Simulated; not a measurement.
**MoPt: single points about a listed cell**

How do energy, forces, pressure and gap of MoPt change under further strains and shifts, swapped elements, distortions that keep the symmetry, other functionals? Each case is one self-consistent run.

Computed with an electronic-structure code (DFT PBEsol, scalar-relativistic, plane waves, PAW, unless a step's input says otherwise).

1 further run of the same task is left out (it didn't finish).

## 1. The structure to begin with

The structure is hexagonal, space group P-6m2 (No. 187). The conventional cell has a = 2.821 Å, b = 2.821 Å, c = 4.527 Å, α = 90.00°, β = 90.00°, γ = 120.00°. Around Mo (site symmetry -6m2) lie 6 Pt at 2.79 Å and 6 Mo at 2.82 Å. Pt (site symmetry -6m2) is surrounded by 6 Mo at 2.79 Å and 6 Pt at 2.82 Å.

As a file:

```cif
data_structure
_symmetry_space_group_name_H-M 'P-6m2'
_symmetry_Int_Tables_number 187
_cell_length_a 2.8215
_cell_length_b 2.8215
_cell_length_c 4.5271
_cell_angle_alpha 90.000
_cell_angle_beta 90.000
_cell_angle_gamma 120.000
_cell_volume 31.21
loop_
_atom_site_label
_atom_site_type_symbol
_atom_site_symmetry_multiplicity
_atom_site_Wyckoff_symbol
_atom_site_fract_x
_atom_site_fract_y
_atom_site_fract_z
_atom_site_occupancy
Mo1 Mo 1 e 0.66667 0.33333 0.00000 1
Pt1 Pt 1 d 0.33333 0.66667 0.50000 1
```

The structure comes from the Materials Project (structure only).

## 2. A distortion of lower symmetry

The change: strain xx, yy, zz, yz, xz, xy = +6.7, -1.3, -1.9, +0.6, -5.4, -6.0 %; atoms moved by 0.25 Å root mean square, at most 0.25 Å.

Input file input.yaml:

```yaml
crystal:
  lattice:
    - [3.0103160309, -0.1692884836, -0.1533753662]
    - [-1.6517661429, 2.49615246, 0.0903711083]
    - [-0.2460925037, 0.0253516928, 4.4420240165]
  atoms:
    - { symbol: Mo, position: [0.6113172316, 0.2311548201, -0.0009763451] }
    - { symbol: Pt, position: [0.3886827684, 0.7688451799, 0.5009763451] }
basis:
  ecutwfc: 420
kpoints:
  mp_grid: { grid: [16, 16, 8] }
hamiltonian:
  xc: pbesol
scf:
  occupations: { method: gaussian, width: 0.1 }
output:
  forces: true
  stress: true
  eigenvalues: true
  write_density: true
  write_potential: true
  elf: true
  volumetric_format: npy
```

Run with:

```sh
dft run input.yaml --threads 1 --pin off --max-ram 1331MiB --backend cpu --events-out ev --progress --plain --runs-dir out
```

Standard output:

```text
Warning: RAYON_NUM_THREADS=1 ignored (pool sized by the plan → 1); use --threads N
Engine: dft, x86_64-unknown-linux-gnu
Pseudopotentials: kind: paw
Pseudopotential: Mo, paw, valence charge 14, recommended cutoff 420 eV (normal), Mo.paw
Pseudopotential: Pt, paw, valence charge 18, recommended cutoff 420 eV (normal), Pt.paw
Functional definition: PBEsol
  exchange = pbesol_x
  correlation = pbesol_c
Crystal: 2 atoms, lattice volume = 32.045 Å³
Basis set: ecut = 420 eV, 619 PW (Γ), exchange–correlation on 48×48×60 points (8 copies of the dense FFT grid, shifted against one another)
Bands: 20, of which v1, the nominal top of the filled ones, is band 16 counted from 1 (15 counted from 0)
Symmetry: 1 space group operations
Space group: P1 (ITA 1), of the structure as read, at distance tolerance 3.2e-5 Å
k-points: 1028 of 2048 (time reversal used)
Non-local potential: Mo, projectors of the file, l = 0: 3, l = 1: 2, l = 2: 2, l = 3: 1
Non-local potential: Pt, projectors of the file, l = 0: 3, l = 1: 2, l = 2: 2, l = 3: 1
PAW form: soft (Blöchl's): semilocal exchange-correlation on the pseudo side does not see the compensation charge
PAW frozen core: Mo, regenerated for the run's functional, and the local potential with it (the file was generated under x = pbe(κ = 0.804, μ = 0.2195149727645171), c = pbe(β = 0.06672455060314922))
PAW frozen core: Pt, regenerated for the run's functional, and the local potential with it (the file was generated under x = pbe(κ = 0.804, μ = 0.2195149727645171), c = pbe(β = 0.06672455060314922))
PAW one-centre angular grid: Mo, 590 points (default); XC on 64 Gauss nodes
PAW one-centre angular grid: Pt, 590 points (default); XC on 64 Gauss nodes
Initial density: superposition of atomic densities (neutral atoms: chi_scale 0, normalization atom), corrected by the library's trained network
Initial wavefunctions: pseudopotential atomic-orbital guess
Functional: x = pbesol(κ = 0.804, μ = 0.12345679012345678), c = pbesol(β = 0.046)
SCF iter   1: F=—  HF=-17280.780556 eV  |F-HF|=—  |Δ(HF+E_count)|=         —  Δρ=9.34e-3  dr2=1.77e-2  ethr=1.77e-3  ⟨swp⟩=4.9  Hψ=83484  notcnv=0
preconditioner: auto → Kerker (q_TF=auto, 2.728 Å⁻¹)  [metal: Δε(μ)=0.002 eV  Ē_g=6.095 eV  σ=0.100 eV  W_gap=0.01  n_scr=10 (ndim 8)  ℏωp=26.2 eV  f_vac=0.000  D(μ)=1.95/eV (n_scr^D=22)]
SCF iter   2: F=—  HF=-17280.779553 eV  |F-HF|=—  |Δ(HF+E_count)|=   1.00e-3  Δρ=5.18e-3  dr2=5.57e-3  ethr=5.55e-5  ⟨swp⟩=1.8  Hψ=32117  notcnv=0
SCF iter   3: F=—  HF=-17280.778670 eV  |F-HF|=—  |Δ(HF+E_count)|=   8.82e-4  Δρ=4.87e-4  dr2=6.82e-5  ethr=1.74e-5  ⟨swp⟩=2.8  Hψ=31847  notcnv=0
SCF iter   4: F=—  HF=-17280.778673 eV  |F-HF|=—  |Δ(HF+E_count)|=   2.67e-6  Δρ=8.30e-5  dr2=2.34e-6  ethr=2.13e-7  ⟨swp⟩=1.3  Hψ=23058  notcnv=0
SCF iter   5: F=—  HF=-17280.778673 eV  |F-HF|=—  |Δ(HF+E_count)|=   3.29e-7  Δρ=2.25e-5  dr2=2.07e-7  ethr=7.33e-9  ⟨swp⟩=2.5  Hψ=34782  notcnv=0
SCF iter   6: F=-17280.778672 eV  HF=-17280.778672 eV  |F-HF|=5.29e-9  |Δ(HF+E_count)|=   3.00e-8  Δρ=4.69e-6  dr2=8.66e-9  ethr=3.13e-10  ⟨swp⟩=7.4  Hψ=115536  notcnv=0
SCF 1 converged in 6 iterations: F = -17280.778672 eV  dr2 = 8.66e-9
SCF converged after 6 iterations
Free energy (F): -17280.778672 eV
Harris-Foulkes:  -17280.778672 eV  (|F-HF|=5.29e-9)
Internal energy: -17280.769012 eV  (E = F + TS)
E sigma→0 (E₀):  -17280.773842 eV
Entropy (-TS):   -0.009661 eV (-4.830 meV/atom)
Fermi energy:    21.154881 eV
--- Per-component energies (eV) ---
  E_band       = -229.841083
  E_kinetic    = 1079.169261
  E_local      = -2476.249520  (includes V_loc(G=0)·N_el)
  E_nonlocal   = 347.269001
  E_hartree    = 893.745664
  E_xc         = -442.695969
  E_vxc        = -530.804516  (∫ρ·V_xc dr)
  E_paw        = -12460.294413  (= ΣΔE_a)
  E_vpaw       = -436.715687  (= ΣTr[D̂ρ^β])
  E_aug_tail   = 0.000216  (compensation charges beyond the density's cutoff)
  E_ewald      = -4222.209533
  E_core_change = 0.496281  (= ΣΔE_core)
  E_smearing   = -0.009661  (= −TS)
  E_closure    = -0.000000  (closes the sum)
  Σ components = -17280.778672   (vs F -17280.778672, Δ=0.00e0)
--- Forces (eV/Å), atoms counted from 1 ---
  atom   1  Mo    -0.27652501     2.06957138    -0.24335726
  atom   2  Pt     0.27651792    -2.06956653     0.24336115
  max |Σ_I F_I| component: 7.10e-6 eV/Å
--- Stress (GPa, compression-positive) ---
      -17.962972       3.873791       2.209800
        3.873790      -0.547561      -1.270849
        2.209799      -1.270849      15.648698
  P = ⅓ Tr σ = -0.9539 GPa (-9.539 kbar)
--- Band table (eV; the first three rows and the last of 1028) ---
  k-point 0: bands = ["-77.7858", "-39.9456", "-32.2067", "-31.7743", "-31.7043", "-14.1714", "-13.6654", "-13.3399", "12.1221", "15.0447", "16.6306", "17.8836", "18.3321", "18.7478", "18.9620", "19.3723", "21.8872", "21.9177", "22.2125", "23.4877"]
  k-point 1: bands = ["-77.7858", "-39.9465", "-32.2038", "-31.7745", "-31.7043", "-14.1792", "-13.6650", "-13.3396", "12.2745", "15.0662", "16.5725", "17.7284", "18.2447", "18.6813", "18.9868", "19.6555", "21.4367", "21.8851", "22.3073", "23.5132"]
  k-point 2: bands = ["-77.7858", "-39.9487", "-32.1969", "-31.7751", "-31.7043", "-14.1979", "-13.6640", "-13.3388", "12.6812", "15.1584", "16.4423", "17.4061", "18.0602", "18.5777", "18.8860", "20.0519", "20.7037", "21.8795", "22.5764", "23.5358"]
  k-point 1027: bands = ["-77.7794", "-39.8789", "-32.1747", "-31.9003", "-31.7605", "-14.2680", "-14.1234", "-13.4316", "14.3776", "15.2355", "15.7142", "16.7764", "19.3083", "19.3971", "20.3689", "21.4148", "22.8460", "23.0258", "24.3798", "24.8201"]
```

It took 2.3 min on 1 thread of an x86-64 CPU, shared host; peak memory 0.87 GiB.

Density in a lattice plane of the grid's cell (edges 3.02 and 4.45 Å, at 0.231 of the third edge), which holds Mo.

Ten even steps from '0' (0.16 e/Å³) to '9' (6.55 e/Å³):
```
0000013699997410
0000002468864200
0000001234432100
0000000011110000
0000000000000000
0000000000000000
0000000000000000
0000000000000000
0000000000000000
0000000000000000
0000000000000000
0000000000000000
0000000000000000
0000000000000000
0000000000000000
0000000001111000
0000000123442100
0000001357875310
0000002589998520
0000013799998520
```
Columns run along the first of these edges and rows up along the second, over one cell in 16 and 20 even steps from the bottom left corner. Atoms in the plane (fractional): Mo at (0.61, 1.00).

ELF in the same plane.

Ten even steps from '0' (0.14) to '9' (0.74):
```
1221148986689851
1221026999998620
1221003689875200
1211000234431001
2211000011111112
2111111112222222
2111112222222222
2111112222222222
2211111122222222
2211111112221222
2111111112222222
2111111222222222
2111112222233332
2111111222222222
1111110001111111
0121100023442100
0121001368886410
0221014799999741
1232137997679962
1232148984269973
```
Columns run along the first of these edges and rows up along the second, over one cell in 16 and 20 even steps from the bottom left corner. Atoms in the plane (fractional): Mo at (0.61, 1.00).

Both are smooth fields of the valence electrons: close to the nuclei they are not physical.

Maxima of ELF outside the ion cores: 0.48 between the atoms, 1.7 Å from Mo.

## 3. Another functional, on a distorted cell: r2SCAN

Against the listed cell: strain xx, yy, zz, yz, xz, xy = -0.3, -0.3, +2.7, +0.0, +0.0, +0.0 %.

Input file input.yaml:

```yaml
crystal:
  lattice:
    - [2.8140824636, 0.0, 0.0]
    - [-1.4070412318, 2.4370669018, 0.0]
    - [0.0, 0.0, 4.6510396694]
  atoms:
    - { symbol: Mo, position: [0.66666667, 0.33333333, 0.0] }
    - { symbol: Pt, position: [0.33333333, 0.66666667, 0.5] }
basis:
  ecutwfc: 500
kpoints:
  mp_grid: { grid: [18, 18, 10] }
hamiltonian:
  xc: r2scan
scf:
  occupations: { method: gaussian, width: 0.1 }
output:
  forces: true
  stress: true
  eigenvalues: true
```

Run with:

```sh
dft run input.yaml --threads 1 --pin off --max-ram 1331MiB --backend cpu --events-out ev --progress --plain --runs-dir out
```

Standard output (excerpt; [...] marks lines left out):

```text
Warning: RAYON_NUM_THREADS=1 ignored (pool sized by the plan → 1); use --threads N
[...]
Pseudopotentials: kind: paw
Pseudopotential: Mo, paw, valence charge 14, recommended cutoff 500 eV (meta_gga), Mo.paw
Pseudopotential: Pt, paw, valence charge 18, recommended cutoff 500 eV (meta_gga), Pt.paw
Functional definition: r2SCAN
[...]
Crystal: 2 atoms, lattice volume = 31.897 Å³
Basis set: ecut = 500 eV, 785 PW (Γ), exchange–correlation on 96×96×144 points (64 copies of the dense FFT grid, shifted against one another)
Bands: 20, of which v1, the nominal top of the filled ones, is band 16 counted from 1 (15 counted from 0)
Symmetry: 12 space group operations
Space group: P-6m2 (ITA 187), of the structure as read, at distance tolerance 3.2e-5 Å
k-points: 222 of 3240 (time reversal used)
[...]
SCF iter   1: F=—  HF=-17504.666050 eV  |F-HF|=—  |Δ(HF+E_count)|=         —  Δρ=2.64e-2  dr2=5.02e-1  dr2_τ=5.41e-2  ethr=1.77e-3  ⟨swp⟩=5.0  Hψ=18632  notcnv=0
[...]
SCF iter   7: F=-17504.633653 eV  HF=-17504.633653 eV  |F-HF|=7.57e-9  |Δ(HF+E_count)|=   6.36e-8  Δρ=8.88e-6  dr2=2.71e-8  dr2_τ=1.03e-9  ethr=3.13e-10  ⟨swp⟩=4.3  Hψ=17945  notcnv=0
[...]
SCF converged after 7 iterations
Free energy (F): -17504.633653 eV
[...]
E sigma→0 (E₀):  -17504.630098 eV
Entropy (-TS):   -0.007110 eV (-3.555 meV/atom)
Fermi energy:    21.210694 eV
[...]
--- Forces (eV/Å), atoms counted from 1 ---
  atom   1  Mo    -0.00000000    -0.00000000     0.00000000
  atom   2  Pt     0.00000000     0.00000000     0.00000000
[...]
--- Stress (GPa, compression-positive) ---
       -9.595872      -0.000000       0.000000
       -0.000000      -9.595872       0.000000
        0.000000       0.000000     -16.349622
  P = ⅓ Tr σ = -11.8471 GPa (-118.471 kbar)
--- Band table (eV; the first three rows and the last of 222) ---
  k-point 0: bands = ["-79.7220", "-41.9338", "-33.4251", "-33.1032", "-33.1032", "-15.3502", "-14.5877", "-14.5877", "11.8283", "14.7826", "17.4611", "17.4611", "18.4844", "18.9897", "18.9897", "20.5619", "20.5619", "21.2519", "23.5035", "23.5035"]
[...]
```

Run time: 44 s. Hardware: 1 thread of an x86-64 CPU, shared host; peak memory 0.58 GiB.

## 4. Substitution of an element, cell strained: Mo → Pd, first probe

What differs from the listed cell: Pd takes all sites of Mo, and lengths are scaled by 0.969 as a first guess of the size; strain xx, yy, zz, yz, xz, xy = +0.5, +0.5, -1.0, +0.0, +0.0, +0.0 %.

Input file input.yaml:

```yaml
crystal:
  lattice:
    - [2.7473625643, 0.0, 0.0]
    - [-1.3736812821, 2.379285774, 0.0]
    - [0.0, 0.0, 4.3423753165]
  atoms:
    - { symbol: Pd, position: [0.66666667, 0.33333333, 0.0] }
    - { symbol: Pt, position: [0.33333333, 0.66666667, 0.5] }
basis:
  ecutwfc: 420
kpoints:
  mp_grid: { grid: [9, 9, 4] }
hamiltonian:
  xc: pbesol
scf:
  occupations: { method: gaussian, width: 0.1 }
output:
  forces: true
  stress: true
  eigenvalues: true
```

Run with:

```sh
dft run input.yaml --threads 1 --pin off --max-ram 1331MiB --backend cpu --events-out ev --progress --plain --runs-dir out
```

Standard output (excerpt; [...] marks lines left out):

```text
Warning: RAYON_NUM_THREADS=1 ignored (pool sized by the plan → 1); use --threads N
[...]
Pseudopotentials: kind: paw
Pseudopotential: Pd, paw, valence charge 18, recommended cutoff 420 eV (normal), Pd.paw
Pseudopotential: Pt, paw, valence charge 18, recommended cutoff 420 eV (normal), Pt.paw
Functional definition: PBEsol
[...]
Crystal: 2 atoms, lattice volume = 28.385 Å³
Basis set: ecut = 420 eV, 573 PW (Γ), exchange–correlation on 40×40×60 points (8 copies of the dense FFT grid, shifted against one another)
Bands: 22, of which v1, the nominal top of the filled ones, is band 18 counted from 1 (17 counted from 0)
Symmetry: 12 space group operations
Space group: P-6m2 (ITA 187), of the structure as read, at distance tolerance 3.1e-5 Å
k-points: 36 of 324 (time reversal used)
[...]
SCF iter   1: F=—  HF=-19290.362498 eV  |F-HF|=—  |Δ(HF+E_count)|=         —  Δρ=1.02e-2  dr2=2.44e-2  ethr=1.77e-3  ⟨swp⟩=5.1  Hψ=3239  notcnv=0
[...]
SCF iter   6: F=-19290.357361 eV  HF=-19290.357361 eV  |F-HF|=1.12e-9  |Δ(HF+E_count)|=  1.49e-10  Δρ=4.17e-6  dr2=2.15e-9  ethr=2.78e-10  ⟨swp⟩=4.6  Hψ=2901  notcnv=0
[...]
SCF converged after 6 iterations
Free energy (F): -19290.357361 eV
[...]
E sigma→0 (E₀):  -19290.343840 eV
Entropy (-TS):   -0.027043 eV (-13.522 meV/atom)
Fermi energy:    22.952008 eV
[...]
--- Forces (eV/Å), atoms counted from 1 ---
  atom   1  Pd     0.00000000    -0.00000000    -0.00000000
  atom   2  Pt    -0.00000000     0.00000000     0.00000000
[...]
--- Stress (GPa, compression-positive) ---
        8.814789      -0.000000      -0.000000
       -0.000000       8.814789      -0.000000
       -0.000000      -0.000000      20.146013
  P = ⅓ Tr σ = 12.5919 GPa (125.919 kbar)
--- Band table (eV; the first three rows and the last of 36) ---
  k-point 0: bands = ["-75.6470", "-61.3596", "-29.8366", "-29.6575", "-29.6575", "-27.2117", "-26.8902", "-26.8902", "13.3738", "16.3069", "19.2933", "19.2933", "19.6237", "20.1759", "20.1759", "20.4357", "20.4357", "22.6267", "22.6267", "23.2548", "30.3853", "38.1878"]
[...]
```

It took 4.3 s on 1 thread of an x86-64 CPU, shared host; peak memory 0.33 GiB.

## 5. One element swapped, cell strained: Mo → Pd

Changes to input.yaml since step 4:

```diff
@@ -11,3 +11,3 @@
 kpoints:
-  mp_grid: { grid: [9, 9, 4] }
+  mp_grid: { grid: [18, 18, 10] }
 hamiltonian:
```

Run with:

```sh
dft run input.yaml --threads 1 --pin off --max-ram 1331MiB --backend cpu --events-out ev --progress --plain --runs-dir out
```

Standard output (excerpt; [...] marks lines left out):

```text
Warning: RAYON_NUM_THREADS=1 ignored (pool sized by the plan → 1); use --threads N
[...]
Pseudopotentials: kind: paw
Pseudopotential: Pd, paw, valence charge 18, recommended cutoff 420 eV (normal), Pd.paw
Pseudopotential: Pt, paw, valence charge 18, recommended cutoff 420 eV (normal), Pt.paw
Functional definition: PBEsol
[...]
Crystal: 2 atoms, lattice volume = 28.385 Å³
Basis set: ecut = 420 eV, 573 PW (Γ), exchange–correlation on 40×40×60 points (8 copies of the dense FFT grid, shifted against one another)
Bands: 22, of which v1, the nominal top of the filled ones, is band 18 counted from 1 (17 counted from 0)
Symmetry: 12 space group operations
Space group: P-6m2 (ITA 187), of the structure as read, at distance tolerance 3.1e-5 Å
k-points: 222 of 3240 (time reversal used)
[...]
SCF iter   1: F=—  HF=-19290.359637 eV  |F-HF|=—  |Δ(HF+E_count)|=         —  Δρ=1.24e-2  dr2=4.14e-2  ethr=1.77e-3  ⟨swp⟩=5.0  Hψ=19782  notcnv=0
[...]
SCF iter   6: F=-19290.352793 eV  HF=-19290.352793 eV  |F-HF|=6.91e-10  |Δ(HF+E_count)|=   6.67e-8  Δρ=3.04e-6  dr2=1.51e-9  ethr=2.78e-10  ⟨swp⟩=5.0  Hψ=18213  notcnv=0
[...]
SCF converged after 6 iterations
Free energy (F): -19290.352793 eV
[...]
E sigma→0 (E₀):  -19290.341983 eV
Entropy (-TS):   -0.021620 eV (-10.810 meV/atom)
Fermi energy:    22.934293 eV
[...]
--- Forces (eV/Å), atoms counted from 1 ---
  atom   1  Pd     0.00000000    -0.00000000    -0.00000000
  atom   2  Pt    -0.00000000     0.00000000     0.00000000
[...]
--- Stress (GPa, compression-positive) ---
        8.143832       0.000000      -0.000000
       -0.000000       8.143832      -0.000000
       -0.000000      -0.000000      21.208451
  P = ⅓ Tr σ = 12.4987 GPa (124.987 kbar)
--- Band table (eV; the first three rows and the last of 222) ---
  k-point 0: bands = ["-75.6274", "-61.3984", "-29.8153", "-29.6394", "-29.6394", "-27.2270", "-26.9381", "-26.9381", "13.3811", "16.3024", "19.3032", "19.3032", "19.6181", "20.1383", "20.1383", "20.4336", "20.4336", "22.6261", "22.6261", "23.2600", "30.3818", "38.1926"]
[...]
```

It took 20 s on 1 thread of an x86-64 CPU, shared host; peak memory 0.44 GiB.

## 6. A change within the space group

What differs from the listed cell: strain xx, yy, zz, yz, xz, xy = -1.0, -1.0, +5.0, +0.0, +0.0, +0.0 %.

Input file input.yaml:

```yaml
crystal:
  lattice:
    - [2.7930624769, 0.0, 0.0]
    - [-1.3965312384, 2.4188630593, 0.0]
    - [0.0, 0.0, 4.7531255038]
  atoms:
    - { symbol: Mo, position: [0.66666667, 0.33333333, 0.0] }
    - { symbol: Pt, position: [0.33333333, 0.66666667, 0.5] }
basis:
  ecutwfc: 420
kpoints:
  mp_grid: { grid: [18, 18, 10] }
hamiltonian:
  xc: pbesol
scf:
  occupations: { method: gaussian, width: 0.1 }
output:
  forces: true
  stress: true
  eigenvalues: true
```

Run with:

```sh
dft run input.yaml --threads 1 --pin off --max-ram 1331MiB --backend cpu --events-out ev --progress --plain --runs-dir out
```

Standard output (excerpt; [...] marks lines left out):

```text
Warning: RAYON_NUM_THREADS=1 ignored (pool sized by the plan → 1); use --threads N
[...]
Pseudopotentials: kind: paw
Pseudopotential: Mo, paw, valence charge 14, recommended cutoff 420 eV (normal), Mo.paw
Pseudopotential: Pt, paw, valence charge 18, recommended cutoff 420 eV (normal), Pt.paw
Functional definition: PBEsol
[...]
Crystal: 2 atoms, lattice volume = 32.112 Å³
Basis set: ecut = 420 eV, 651 PW (Γ), exchange–correlation on 40×40×64 points (8 copies of the dense FFT grid, shifted against one another)
Bands: 20, of which v1, the nominal top of the filled ones, is band 16 counted from 1 (15 counted from 0)
Symmetry: 12 space group operations
Space group: P-6m2 (ITA 187), of the structure as read, at distance tolerance 3.2e-5 Å
k-points: 222 of 3240 (time reversal used)
[...]
SCF iter   1: F=—  HF=-17281.494037 eV  |F-HF|=—  |Δ(HF+E_count)|=         —  Δρ=1.07e-2  dr2=4.49e-2  ethr=1.77e-3  ⟨swp⟩=4.7  Hψ=17601  notcnv=0
[...]
SCF iter   6: F=-17281.488788 eV  HF=-17281.488788 eV  |F-HF|=1.97e-9  |Δ(HF+E_count)|=   3.25e-8  Δρ=5.83e-6  dr2=7.48e-9  ethr=3.13e-10  ⟨swp⟩=5.0  Hψ=16410  notcnv=0
[...]
SCF converged after 6 iterations
Free energy (F): -17281.488788 eV
[...]
E sigma→0 (E₀):  -17281.484910 eV
Entropy (-TS):   -0.007757 eV (-3.879 meV/atom)
Fermi energy:    21.002041 eV
[...]
--- Forces (eV/Å), atoms counted from 1 ---
  atom   1  Mo     0.00000000    -0.00000000     0.00000000
  atom   2  Pt     0.00000000     0.00000000     0.00000000
[...]
--- Stress (GPa, compression-positive) ---
      -12.300046       0.000000       0.000000
       -0.000000     -12.300046       0.000000
        0.000000       0.000000     -26.509726
  P = ⅓ Tr σ = -17.0366 GPa (-170.366 kbar)
--- Band table (eV; the first three rows and the last of 222) ---
  k-point 0: bands = ["-77.8302", "-40.0758", "-32.0701", "-31.7857", "-31.7857", "-14.2641", "-13.4864", "-13.4864", "11.9507", "14.8969", "17.4299", "17.4299", "18.2066", "19.1063", "19.1063", "20.3858", "20.3858", "20.7733", "23.1859", "23.1859"]
[...]
```

It took 20 s on 1 thread of an x86-64 CPU, shared host; peak memory 0.46 GiB.

## 7. Results

| step | case | energy (meV/atom) | pressure (GPa) | largest force (eV/Å) | gap on the mesh (eV) |
| --- | --- | --- | --- | --- | --- |
| 2 | a distortion of lower symmetry | +0.0 | -1.0 | 2.10 | 0.00 |
| 3 | another functional, on a distorted cell: r2SCAN | n/a | -11.8 | 0.00 | 0.00 |
| 5 | one element swapped, cell strained: Mo → Pd | n/a | 12.5 | 0.00 | 0.00 |
| 6 | a change within the space group | -355.5* | -17.0 | 0.00 | 0.00 |

Energies are counted from step 2, with the smearing taken to zero; a star marks another k mesh, which can shift energies by itself, so starred rows don't rank against the others. Other atoms or functionals have another zero of energy (n/a). A gap of 0.00 means none on the mesh at this level.

Among the distorted cells of the listed formula and level the largest force, 2.10 eV/Å, comes in step 2, shared by 2 atoms. The distorted cells of the listed formula and level show no gap on the mesh. The runs treat Pt without spin-orbit coupling.
